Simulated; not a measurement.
# ZrO2 (P2_1/c): settings compared, part 2 of 2

The steps go on from the part before.

## (4) Band structure, revPBE

Contents of input.yaml:

```yaml
crystal:
  lattice:
    - [5.1487, 0.0, 0.0]
    - [0.0, 5.2023, 0.0]
    - [-0.8477618041, 0.0, 5.2551587544]
  atoms:
    - { symbol: Zr, position: [0.2762, 0.4603, 0.709] }
    - { symbol: Zr, position: [0.7238, 0.9603, 0.791] }
    - { symbol: Zr, position: [0.7238, 0.5397, 0.291] }
    - { symbol: Zr, position: [0.2762, 0.0397, 0.209] }
    - { symbol: O, position: [0.0694, 0.1685, 0.8463] }
    - { symbol: O, position: [0.9306, 0.6685, 0.6537] }
    - { symbol: O, position: [0.9306, 0.8315, 0.1537] }
    - { symbol: O, position: [0.0694, 0.3315, 0.3463] }
    - { symbol: O, position: [0.449, 0.7441, 0.9792] }
    - { symbol: O, position: [0.551, 0.2441, 0.5208] }
    - { symbol: O, position: [0.551, 0.2559, 0.0208] }
    - { symbol: O, position: [0.449, 0.7559, 0.4792] }
hamiltonian:
  xc: revpbe
  pseudopotentials: { kind: paw }
kpoints:
  mp_grid: { grid: [5, 5, 5] }
  band_path:
    path:
      - [[0.0, 0.0, 0.0], [0.0, 0.0, 0.5], [-0.433986103, 0.0, 0.5714582014], [-0.5, 0.0, 0.5], [-0.5, 0.5, 0.5], [-0.566013897, 0.5, 0.4285417986], [-0.5, 0.5, 0.0], [-0.5, 0.0, 0.0], [-0.566013897, 0.0, 0.4285417986]]
      - [[-0.433986103, 0.5, 0.5714582014], [0.0, 0.5, 0.5], [0.0, 0.5, 0.0]]
      - [[0.0, 0.0, 0.5], [0.0, 0.5, 0.5]]
    npoints: 10
scf:
  occupations: { method: fermi_dirac, width: 0.05 }
  n_extra_bands: 30
output:
  forces: true
  stress: true
  eigenvalues: true
  fatbands: false
```

Started as:

```sh
$ dft run input.yaml --threads 4 --pin off --max-ram 11264MiB --backend cpu --events-out ev --progress --plain --runs-dir out
```

Wall time 23 s (4 threads of Intel Xeon at 2.70GHz, shared host); peak memory 0.91 GiB.

The run converged. Its results:

```
Free energy             : -21325.1805 eV
Pressure                : 8.1 GPa
Largest force           : 0.148 eV/Å
Band gap on the k mesh  : 3.73 eV, indirect (least direct gap 3.79 eV)
Band gap along the path : 3.71 eV, indirect (least direct gap 3.76 eV)
```

Forces in eV/Å, atoms in the order of the input:
```
Zr   0.002 -0.112  0.098
Zr  -0.002 -0.112 -0.098
Zr  -0.002  0.112 -0.098
Zr   0.002  0.112  0.098
O   -0.054  0.015 -0.099
O    0.054  0.015  0.099
O    0.054 -0.015  0.099
O   -0.054 -0.015 -0.099
O   -0.054 -0.116 -0.035
O    0.054 -0.116  0.035
O    0.054  0.116  0.035
O   -0.054  0.116 -0.035
```

Stress tensor (GPa, compression positive):
```
 7.91  0.00 -0.22
 0.00  8.45  0.00
-0.22  0.00  7.79
```

Levels at the corners of the path, in eV from the valence-band top:
```csv
point,band 46,band 47,band 48,band 49,band 50,band 51
Γ,-0.49,-0.21,0.00,4.09,4.41,4.70
Y,-0.75,-0.45,-0.45,4.30,4.30,4.57
H,-0.72,-0.62,-0.33,3.84,4.00,4.87
C,-0.92,-0.47,-0.47,3.90,3.90,4.93
E,-0.99,-0.69,-0.69,4.15,4.15,4.67
M1,-0.98,-0.67,-0.67,4.16,4.16,4.69
A,-0.92,-0.56,-0.56,4.34,4.34,4.66
X,-0.55,-0.41,-0.07,3.71,4.58,4.61
H1,-0.72,-0.62,-0.33,3.84,4.00,4.87
M,-0.98,-0.67,-0.67,4.16,4.16,4.69
D,-0.88,-0.64,-0.64,4.40,4.40,4.57
Z,-0.81,-0.42,-0.42,4.56,4.56,4.93
Y,-0.75,-0.45,-0.45,4.30,4.30,4.57
D,-0.88,-0.64,-0.64,4.40,4.40,4.57
```

Caveat: the pressure holds a Pulay correction of +0.6 GPa for the finite cutoff; the PAW data sets come from PBE, with cores solved anew for the run's functional, which leaves a small shift of forces and pressure.

## (5) Band structure, PBE

Edit input.yaml of step 4 so:

```diff
@@ -19,3 +19,3 @@
 hamiltonian:
-  xc: revpbe
+  xc: pbe
   pseudopotentials: { kind: paw }
```

Potentials or basis: built-in PAW.

Started as:

```sh
$ dft run input.yaml --threads 4 --pin off --max-ram 11264MiB --backend cpu --events-out ev --progress --plain --runs-dir out
```

The log of the run:

```text
Warning: RAYON_NUM_THREADS=4 ignored (pool sized by the plan → 4); use --threads N
scf.n_extra_bands = 30 over 48 filled bands (N_el = 96.0): the run solves 78 bands
[... 76 lines left out ...]
  k-point 1: bands = ["-36.9957", "-36.9450", "-36.9321", "-36.9316", "-15.6152", "-15.5568", "-15.5266", "-15.2839", "-15.2168", "-15.0702", "-15.0409", "-15.0342", "-14.9797", "-14.9390", "-14.9079", "-14.8827", "-6.9322", "-6.0675", "-5.9341", "-5.8376", "-5.3460", "-5.2770", "-5.0876", "-4.9401", "5.5984", "5.6966", "6.0470", "6.2043", "6.3656", "6.5939", "7.1728", "7.4225", "7.5631", "7.8213", "7.9737", "8.1668", "8.3129", "8.5579", "8.6277", "8.9052", "8.9934", "9.1434", "9.3427", "9.7047", "9.8477", "9.9815", "10.1902", "10.3721", "14.6101", "14.9125", "14.9929", "15.4196", "15.7626", "15.9385", "16.2195", "16.3005", "16.5339", "16.6661", "17.0754", "17.4426", "17.4497", "17.6920", "17.8693", "18.5569", "18.5839", "19.0026", "19.4552", "19.8950", "20.1798", "21.6776", "23.0471", "23.2966", "24.0289", "24.0721", "24.7494", "25.3371", "25.5604", "25.6682"]
  k-point 2: bands = ["-36.9799", "-36.9604", "-36.9322", "-36.9319", "-15.5111", "-15.4702", "-15.4078", "-15.3556", "-15.3256", "-15.1522", "-15.0245", "-15.0136", "-15.0030", "-14.9740", "-14.9338", "-14.9275", "-6.5281", "-6.0634", "-5.9593", "-5.8952", "-5.3698", "-5.2662", "-5.2620", "-5.0851", "5.8656", "6.0958", "6.2220", "6.4263", "6.8705", "6.8911", "7.0379", "7.0854", "7.1859", "7.7826", "7.8223", "7.9401", "8.0730", "8.4143", "8.4670", "8.9036", "8.9409", "9.1553", "9.2206", "9.6371", "9.8113", "9.8697", "10.0088", "10.1282", "14.7173", "14.8508", "15.0039", "15.1695", "15.9668", "15.9803", "16.4289", "16.4807", "16.5499", "16.5896", "17.1873", "17.3864", "18.0200", "18.0440", "18.2112", "18.4885", "18.5369", "18.9712", "19.3575", "19.8986", "20.0493", "20.4447", "23.3073", "23.7053", "23.9642", "24.4654", "24.5838", "25.1246", "25.7667", "26.0183"]
  k-point 38: bands = ["-36.9696", "-36.9594", "-36.9393", "-36.9358", "-15.5878", "-15.5535", "-15.4830", "-15.4162", "-15.2151", "-15.1142", "-15.0424", "-15.0050", "-14.9548", "-14.9361", "-14.9039", "-14.8812", "-6.4443", "-6.2139", "-5.9677", "-5.9171", "-5.3697", "-5.3324", "-5.0862", "-5.0659", "6.0468", "6.1978", "6.4123", "6.4356", "6.5725", "6.8077", "6.9650", "7.0047", "7.4112", "7.7593", "7.9036", "8.2054", "8.2597", "8.3301", "8.6784", "8.9135", "8.9827", "9.2421", "9.3224", "9.3428", "9.5983", "9.6595", "9.7722", "9.8914", "14.6853", "14.8129", "15.0787", "15.3109", "15.7694", "15.8214", "15.9561", "16.0881", "16.3284", "16.5328", "17.1031", "17.3699", "17.6807", "17.7585", "18.4175", "18.8831", "19.0946", "19.3148", "19.6704", "19.8735", "20.7280", "21.3726", "21.7371", "22.1465", "23.4530", "23.7066", "24.3761", "24.7588", "26.4463", "26.6465"]
```

bands.tsv:

```text
[... 137 lines left out ...]
```

Wall time 21 s (4 threads of Intel Xeon at 2.70GHz, shared host); peak memory 0.92 GiB.

What came out:

```yaml
Free_energy: -21296.0760 eV
Pressure: 4.9 GPa
Largest_force: 0.139 eV/Å
Band_gap_on_the_k_mesh: 3.69 eV, indirect (least direct gap 3.75 eV)
Band_gap_along_the_path: 3.67 eV, indirect (least direct gap 3.72 eV)
```

Forces on the atoms (eV/Å):
```
Zr   0.001 -0.111  0.084
Zr  -0.001 -0.111 -0.084
Zr  -0.001  0.111 -0.084
Zr   0.001  0.111  0.084
O   -0.050  0.011 -0.076
O    0.050  0.011  0.076
O    0.050 -0.011  0.076
O   -0.050 -0.011 -0.076
O   -0.032 -0.112 -0.032
O    0.032 -0.112  0.032
O    0.032  0.112  0.032
O   -0.032  0.112 -0.032
```

Levels at the corners of the path, in eV from the valence-band top:
```csv
point,band 44,band 45,band 46,band 47,band 48,band 49,band 50,band 51,band 52,band 53
Γ,-0.81,-0.59,-0.50,-0.21,0.00,4.04,4.38,4.66,4.93,5.01
Y,-1.03,-0.75,-0.75,-0.46,-0.46,4.26,4.26,4.54,4.54,5.46
H,-1.08,-0.99,-0.72,-0.62,-0.33,3.80,3.96,4.84,4.90,5.03
C,-1.22,-0.93,-0.93,-0.47,-0.47,3.86,3.86,4.90,4.90,5.12
E,-1.20,-1.00,-1.00,-0.69,-0.69,4.10,4.10,4.63,4.63,5.04
M1,-1.25,-0.99,-0.99,-0.67,-0.67,4.11,4.11,4.66,4.66,5.02
A,-1.36,-0.93,-0.93,-0.56,-0.56,4.30,4.30,4.63,4.63,5.40
X,-0.87,-0.71,-0.55,-0.41,-0.07,3.67,4.54,4.58,4.76,5.18
H1,-1.08,-0.99,-0.72,-0.62,-0.33,3.80,3.96,4.84,4.90,5.03
M,-1.25,-0.99,-0.99,-0.67,-0.67,4.11,4.11,4.66,4.66,5.02
D,-0.89,-0.88,-0.88,-0.64,-0.64,4.37,4.37,4.52,4.52,5.19
Z,-1.03,-0.82,-0.82,-0.43,-0.43,4.52,4.52,4.90,4.90,5.26
Y,-1.03,-0.75,-0.75,-0.46,-0.46,4.26,4.26,4.54,4.54,5.46
D,-0.89,-0.88,-0.88,-0.64,-0.64,4.37,4.37,4.52,4.52,5.19
```

Caveat: the pressure holds a Pulay correction of +0.7 GPa for the finite cutoff.

## (6) Overview

| level | cutoff (eV) | gap on the mesh (eV) | pressure (GPa) | largest force (eV/Å) |
| --- | --- | --- | --- | --- |
| r2SCAN | 500 | 4.18 | 1.4 | 0.12 |
| BLYP | 420 | 3.74 | 11.3 | 0.16 |
| revPBE | 420 | 3.73 | 8.1 | 0.15 |
| PBE | 420 | 3.69 | 4.9 | 0.14 |

Alike in all rows: task band structure; potentials or basis built-in PAW; no spin polarisation; cell as given; k mesh 5 × 5 × 5; smearing fermi-dirac 0.05 eV.

On the cell as given the gap runs from 3.67 eV (PBE) to 4.17 eV (r2SCAN). The pressure there spans 1.4 GPa (r2SCAN) to 11.3 GPa (BLYP); a positive pressure means that this level wants a larger cell, a negative one a smaller.

Caveats: the PAW data sets come from PBE, with cores solved anew for the run's functional, which leaves a small shift of forces and pressure (some runs).

Absolute energies hang on the potentials; compare differences alone.

## (7) How close it comes

Step 2. A measured gap of ZrO2 is 5.83 eV (direct; quoted in “The Role of Oxygen Vacancies in Phase Transition and the Optical Absorption Properties within Nanocrystalline ZrO2”, 2024, pmc:11173411); the calculated 4.17 eV misses it by -1.66 eV. Spin-orbit coupling on Zr is left out. The value is that of r2SCAN, without temperature or zero-point motion.

Step 3. Measured gap of ZrO2: 5.83 eV (direct; quoted in “The Role of Oxygen Vacancies in Phase Transition and the Optical Absorption Properties within Nanocrystalline ZrO2”, 2024, pmc:11173411). This calculation gives 3.72 eV (-2.11 eV). Spin-orbit coupling on Zr is left out. The value is that of BLYP, without temperature or zero-point motion. Semilocal functionals fall short of measured gaps as a rule.

Step 4. Measured gap of ZrO2: 5.83 eV (direct; quoted in “The Role of Oxygen Vacancies in Phase Transition and the Optical Absorption Properties within Nanocrystalline ZrO2”, 2024, pmc:11173411). This calculation gives 3.71 eV (-2.12 eV). Spin-orbit coupling on Zr is left out. The value is that of revPBE, without temperature or zero-point motion. Semilocal functionals fall short of measured gaps as a rule.

Step 5. Measured gap of ZrO2: 5.83 eV (direct; quoted in “The Role of Oxygen Vacancies in Phase Transition and the Optical Absorption Properties within Nanocrystalline ZrO2”, 2024, pmc:11173411). This calculation gives 3.67 eV (-2.16 eV). Spin-orbit coupling on Zr is left out. The value is that of PBE, without temperature or zero-point motion. Semilocal functionals fall short of measured gaps as a rule.
